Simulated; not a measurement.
Task: a single point of BaBiO₃, space group Pm-3m, with the DFT code, driven from Python. Give the script and its output. Settings: PBE, PAW, cutoff 558 eV, 5×5×5 k-points, cold smearing of 0.1 eV.

```cif
data_structure
_symmetry_space_group_name_H-M 'P 1'
_symmetry_Int_Tables_number 1
_cell_length_a 4.4281
_cell_length_b 4.4281
_cell_length_c 4.4281
_cell_angle_alpha 90.000
_cell_angle_beta 90.000
_cell_angle_gamma 90.000
_cell_volume 86.83
loop_
_atom_site_label
_atom_site_type_symbol
_atom_site_fract_x
_atom_site_fract_y
_atom_site_fract_z
_atom_site_occupancy
Ba1 Ba 0.50000 0.50000 0.50000 1
Bi1 Bi 0.00000 0.00000 0.00000 1
O1 O 0.00000 0.50000 0.00000 1
O2 O 0.50000 0.00000 0.00000 1
O3 O 0.00000 0.00000 0.50000 1
```

`babio3.py`
```python
# -*- coding: utf-8 -*-
"""Single point of BaBiO3."""

from pathlib import Path

import dft
from ase import Atoms
import numpy as np

atoms = Atoms(
    ["Ba", "Bi", "O", "O", "O"],
    scaled_positions=[
        (0.5, 0.5, 0.5),
        (0.0, 0.0, 0.0),
        (0.0, 0.5, 0.0),
        (0.5, 0.0, 0.0),
        (0.0, 0.0, 0.5),
    ],
    cell=[
        (4.428113, 0.0, 0.0),
        (0.0, 4.428113, 0.0),
        (0.0, 0.0, 4.428113),
    ],
    pbc=True,
)
babio3 = dft.Crystal.from_ase(atoms)

# functional, basis and sampling
model = (
    babio3.calculation()
    .scf(tolerance=1e-08)
    .functional(dft.Functional.PBE)
    .occupations("Marzari-Vanderbilt", width=0.1)
    .basis(41 * dft.Ry)
    .kpoints(5, 5, 5)
    .compute(density=True, potential=True, electron_localization_function=True, output_files={"volumetric_format": "npy"})
)
outcome = model.run(threads=1)
rep = outcome.report

print("%-22s %14.5f eV" % ("F = E - TS", rep["free_energy_ev"]))
print("%-22s %14.5f eV" % ("E", rep["internal_energy_ev"]))
print("%-22s %14.5f eV" % ("Harris-Foulkes", rep["harris_foulkes_ev"]))
print("%-22s %14.5f eV" % ("Fermi level", rep["fermi_energy_ev"]))

print(model.to_yaml())

used = rep["setup"]
print("cutoffs (eV):", used["ecut_ev"], used["ecutrho_ev"], " FFT grid:", used["fft_dense"])
print("cell volume {:.3f} A^3, {} symmetry operations".format(used["cell_volume_ang3"], used["n_sym_ops"]))

folder = Path(outcome.write_results("fields"))
for name in sorted(p.name for p in folder.glob("*.npy")):
    field = np.load(folder / name)
    print(f"{name:16s} {str(field.shape):16s} min {field.min():10.4f}  mean {field.mean():10.4f}  max {field.max():10.4f}")
```

`python babio3.py` gives:
```text
F = E - TS               -20049.85272 eV
E                        -20049.85456 eV
Harris-Foulkes           -20049.85272 eV
Fermi level                   9.73307 eV
crystal:
  lattice:
    - [4.428113, 0.0, 0.0]
    - [0.0, 4.428113, 0.0]
    - [0.0, 0.0, 4.428113]
  atoms:
    - { symbol: Ba, position: [0.5, 0.5, 0.5] }
    - { symbol: Bi, position: [0.0, 0.0, 0.0] }
    - { symbol: O, position: [0.0, 0.5, 0.0] }
    - { symbol: O, position: [0.5, 0.0, 0.0] }
    - { symbol: O, position: [0.0, 0.0, 0.5] }
basis:
  ecutwfc: 557.833418042754
kpoints:
  mp_grid:
    grid: [5, 5, 5]
hamiltonian:
  xc: pbe
scf:
  convergence:
    dr2_threshold: 1.0e-08
  occupations:
    method: cold
    width: 0.1
output:
  write_density: true
  write_potential: true
  volumetric_format: npy
  elf: true

cutoffs (eV): 557.833418042754 2231.333672171016  FFT grid: [36, 36, 36]
cell volume 86.827 A^3, 48 symmetry operations
elf.npy          (36, 36, 36)     min     0.0000  mean     0.3169  max     0.8866
rho.npy          (36, 36, 36)     min     0.0210  mean     0.4952  max     8.2348
v_es.npy         (36, 36, 36)     min   -93.7550  mean     4.5107  max    14.2160
v_tot.npy        (36, 36, 36)     min  -119.2234  mean    -5.6153  max     8.3465
```

Notes:
- Absolute energies stand on the zero of these potentials, so only differences at equal settings mean something. A total without «per atom» is that of the cell as typed.
- The cell holds an odd number of electrons and is run without spin, so a magnetic state may lie lower.
- The negative TS is no error: cold and Methfessel-Paxton smearing have a generalised entropy.
- For a metal this k-point mesh is coarse: on a finer one energies can move by several to tens of meV an atom and pressures by half a GPa or more, differences at one mesh by less.
- An absolute Fermi energy rests on an arbitrary zero of the periodic potential and has no direct meaning.
- Spin-orbit coupling, which matters for elements this heavy, is left out.
- Densities and potentials on the grid are those of the valence electrons, and inside the cores they hang on the potentials used.
- This cell is a computed structure, which may not be the phase found in nature.

(A comment or docstring line of the script was reworded after the run, the code is as it ran; lines on the test bed's own set-up are left out of the output.)

Of two timed runs behind this (inputs of 5 atoms), the shorter needed 3.4 s of wall time and the longer 4.3 s, on one thread (processor not recorded). The program was a development build.
